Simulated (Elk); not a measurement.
# Density of states of GdBi

```cif
data_structure
_symmetry_space_group_name_H-M 'Fm-3m'
_symmetry_Int_Tables_number 225
_cell_length_a 6.3883
_cell_length_b 6.3883
_cell_length_c 6.3883
_cell_angle_alpha 90.000
_cell_angle_beta 90.000
_cell_angle_gamma 90.000
_cell_volume 260.71
loop_
_atom_site_label
_atom_site_type_symbol
_atom_site_symmetry_multiplicity
_atom_site_Wyckoff_symbol
_atom_site_fract_x
_atom_site_fract_y
_atom_site_fract_z
_atom_site_occupancy
Gd1 Gd 4 a 0.00000 0.00000 0.00000 1
Bi1 Bi 4 b 0.50000 0.00000 0.00000 1
```

The runs use the primitive cell with vectors (0.000, 3.194, 3.194), (3.194, 0.000, 3.194), (3.194, 3.194, 0.000) Å, to which the k mesh refers.

Structure from Materials Project entry mp-614481 (possibly hypothetical), not relaxed further.

Semilocal functionals without a Hubbard term describe localised f shells poorly; where the shell is localised, the real material differs.

Runs of this kind can end on a higher state of the open shell or of the magnetic order, so this needn't be the ground state of the method.

No spin–orbit coupling, which matters for the heavy atoms here.

The calculation used DFT, PBE, all-electron APW+lo, Dirac cores, scalar-relativistic bands in Elk 11.2.3 with local patches.

Numerical set-up: a Γ-centred 8×8×8 k mesh, Fermi–Dirac smearing of 0.0544 eV, R·Kmax = 8 on the mean sphere radius, lmax = 10, spin-polarised from start moments Gd1 up, ending with a cell moment of 6.93 μB; no run of a second program bears this one out, and levels, gaps and moments can depend on Elk's basis and start.

States per eV and cell, averaged over 0.4 eV, from -9.8 to 5.9 eV, with energies (bin centres) from the Fermi level; empty bins are left out. The partial columns, the largest 4 alone, are parts inside the muffin-tin spheres by angular momentum, or the part between the spheres (interstitial), summed over atoms of an element and both spins.

```
E (eV)  spin-up  spin-down   Gd f  interstitial  Gd d  Bi p
  -9.7     0.41       0.47   0.00          0.17  0.01  0.00
  -5.0     6.05       0.00   5.98          0.06  0.00  0.01
  -4.7    12.11       0.00  11.96          0.12  0.00  0.02
  -3.9     0.07       0.01   0.00          0.05  0.00  0.02
  -3.5     0.37       0.19   0.01          0.31  0.03  0.16
  -3.1     0.81       0.61   0.01          0.77  0.08  0.42
  -2.7     0.84       0.93   0.02          0.95  0.10  0.55
  -2.3     0.41       0.60   0.01          0.53  0.06  0.32
  -2.0     0.86       0.50   0.01          0.68  0.14  0.44
  -1.6     1.75       1.43   0.05          1.42  0.48  1.11
  -1.2     1.48       2.07   0.14          1.48  0.54  1.29
  -0.8     0.74       1.10   0.17          0.72  0.23  0.65
  -0.4     0.32       0.32   0.10          0.23  0.08  0.21
   0.0     0.13       4.83   4.65          0.19  0.06  0.05
   0.4     0.15      11.85  11.30          0.43  0.15  0.08
   0.7     0.29       1.47   1.25          0.24  0.16  0.08
   1.1     0.55       0.22   0.07          0.32  0.26  0.06
   1.5     0.79       0.35   0.05          0.49  0.45  0.07
   1.9     1.05       0.56   0.05          0.68  0.69  0.07
   2.3     1.42       0.76   0.04          0.84  1.06  0.07
   2.7     2.29       0.97   0.04          1.17  1.69  0.09
   3.1     1.50       1.05   0.03          0.89  1.31  0.09
   3.4     1.23       2.00   0.03          1.07  1.70  0.17
   3.8     1.51       1.89   0.03          1.17  1.67  0.18
   4.2     1.05       1.19   0.02          0.79  1.01  0.17
   4.6     0.77       1.81   0.03          0.94  1.14  0.18
   5.0     0.61       1.21   0.02          0.73  0.66  0.13
   5.4     0.44       0.85   0.01          0.57  0.37  0.10
   5.8     0.63       0.54   0.01          0.54  0.27  0.11
```

**Question.** Which of the resolved shells contributes most within 0.3 eV of the Fermi level?

**Answer.** Gd f, with 94 % of all states there; Gd d follows with 1 %.

**Question.** Where is the centre of the filled Gd f states between -15 eV and the top of the filled states?

**Answer.** -4.65 eV from the Fermi level.

Cost: the Elk run behind this (2 atoms in its input) took 5.1 min (wall time) on one thread (processor not recorded). Command: `OMP_NUM_THREADS=1 elk`.
